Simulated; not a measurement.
# Gd on a Ga site in GaP, calculated

Computed with a plane-wave PAW code (scalar-relativistic, PAW set soft_2): PBEsol, collinear spin, 420 eV cutoff, k-mesh 2×2×2 shifted by half a step.

The relaxed host crystal (Kohn–Sham gap 1.45 eV):

```
Ga P
1.0
     0.00000    2.71922    2.71922
     2.71922    0.00000    2.71922
     2.71922    2.71922    0.00000
Ga P
1 1
Cartesian
  0.0000 0.0000 0.0000
  1.3596 1.3596 1.3596
```

Supercell of 32 atoms, rows of the matrix [[1,-3,1],[1,1,-3],[1,1,1]] times the cell vectors; Gd on a Ga site at (0.000, 0.000, 0.000) in fractions of the cell above. Atoms are relaxed at the host's cell.

Distances from the Gd atom (Å), by shell of the perfect crystal:

```csv
shell,perfect crystal,"relaxed, charge 0"
4 P,2.35,2.63
```

```tsv
charge	moment of the cell (μB)	moment on Gd (μB)	4f electrons on Gd	gap of the cell on the mesh (eV)	carriers
0	7.00	6.90	7.1	1.62	none in the bands
```

On this mesh the host's own supercell has a gap of 2.18 eV.

The moment on Gd matches Gd3+ (4f7) at charge 0.

Formation energy of the neutral defect: 0.19 eV, taking atoms from and to the elements' standard states (no corrections for gases), so it belongs to those chemical potentials alone.

Relaxed cell at charge 0:

```
GaP Gd_Ga charge 0
1.0
    -5.4384    5.4384   -5.4384
    -5.4384   -5.4384    5.4384
     5.4384    5.4384    5.4384
Gd Ga P
1 15 16
Direct
  0.2500 0.2500 0.5000
  0.9959 0.5042 0.5000
  0.9959 0.2500 0.7542
  0.7500 0.7500 0.5000
  0.7583 0.5041 0.7541
  0.7500 0.2500 0.0000
  0.5042 0.9959 0.5000
  0.5041 0.7583 0.7541
  0.5041 0.5041 0.0083
  0.5042 0.2500 0.2459
  0.2500 0.9959 0.7542
  0.2500 0.7500 0.0000
  0.2500 0.5042 0.2459
  0.9958 0.9958 0.9917
  0.9958 0.7417 0.2458
  0.7417 0.9958 0.2458
  0.9705 0.9705 0.2205
  0.7526 0.2500 0.2481
  0.7526 0.9981 0.5000
  0.5019 0.5019 0.2544
  0.5295 0.2500 0.5000
  0.5019 0.0044 0.7519
  0.2500 0.7526 0.2481
  0.2500 0.5295 0.5000
  0.2500 0.2500 0.7795
  0.2500 0.9981 0.0026
  0.9981 0.7526 0.5000
  0.0044 0.5019 0.7519
  0.9981 0.2500 0.0026
  0.7474 0.7474 0.7456
  0.7474 0.4956 0.9974
  0.4956 0.7474 0.9974
```

Caveats: Gd without a U keeps its half-filled shell, but its 4f levels lie too near the Fermi level; open f or d shells may hold a state above the lowest; semilocal functionals make gaps too small, which shifts levels too; small supercell, so energies and levels can be off by tenths of an eV; the atoms kept the symmetry of the start, so a distorted state could lie lower.

Cost: 4 of the runs behind this (inputs of 2 to 32 atoms) needed 1.1 to 64 s of wall time each, on 8 threads of Arm Neoverse V2. Among them: PBEsol cell relaxation (2 atoms), 1.3 s; PBEsol single point (32 atoms), 6 s; PBEsol relaxation (32 atoms), 64 s. Launch command: `dft run input.yaml --threads 8 --pin off --max-ram 16384MiB --backend cpu --events-out ev --progress --plain --runs-dir out`. This isn't a like-for-like benchmark. The machines were shared, so the times are rough. The program was a development build.
